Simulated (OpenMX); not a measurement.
The system is ZnNi.

```
CELL_PARAMETERS angstrom
2.75418 0.00000 0.00000
0.00000 2.75418 0.00000
0.00000 0.00000 3.21400
ATOMIC_POSITIONS crystal
Zn 0.50000 0.50000 0.50000
Ni 0.00000 0.00000 0.00000
```

```yaml
Program: OpenMX 3.8.5
Task: single point
Functional: PBE
Potentials_or_basis: OpenMX 2013 PBE set, Zn6.0H-s3p2d2, Ni6.0H-s3p2d2, grid cutoff 500 Ry
k_mesh: 11 × 11 × 9
Occupations: fermi-dirac, width 0.05 eV
Spin: collinear spin, ferromagnetic start
Starting_moments: "[0.0, 1.0] μB"
```

On this cell: pressure 0.6 GPa; largest force under 0.003 eV/Å; net moment 0.00 μB per cell; band gap on the k mesh none (metal or under the smearing width).

The same run follows on a disturbed copy (atoms moved at random, drawn with an rms of 0.05 Å):

```
CELL_PARAMETERS angstrom
2.75418 0.00000 0.00000
0.00000 2.75418 0.00000
0.00000 0.00000 3.21400
ATOMIC_POSITIONS crystal
Zn 0.48551 0.49904 0.49422
Ni 0.00326 0.98604 0.99205
```

Problem. What changes?

Solution. The energy (extrapolated to zero smearing) moves by +5.5 meV/atom; pressure 1.0 GPa; largest force 0.390 eV/Å; net moment 0.00 μB per cell; band gap on the k mesh none (metal or under the smearing width).

Forces on the atoms (eV/Å):
```
Zn   0.300 -0.230 -0.096
Ni  -0.302  0.226  0.077
```

Caveats: the basis of atomic orbitals isn't converged, which shifts pressures, moduli and gaps.

Run times: two timed runs behind this (PBE single point; inputs of 2 atoms) took 3.9 min of wall time each, on one thread of Arm Neoverse V2. Launch command: `openmx ZnNi.dat -nt 1 > ZnNi.std`. The hosts were shared, so the times are rough.
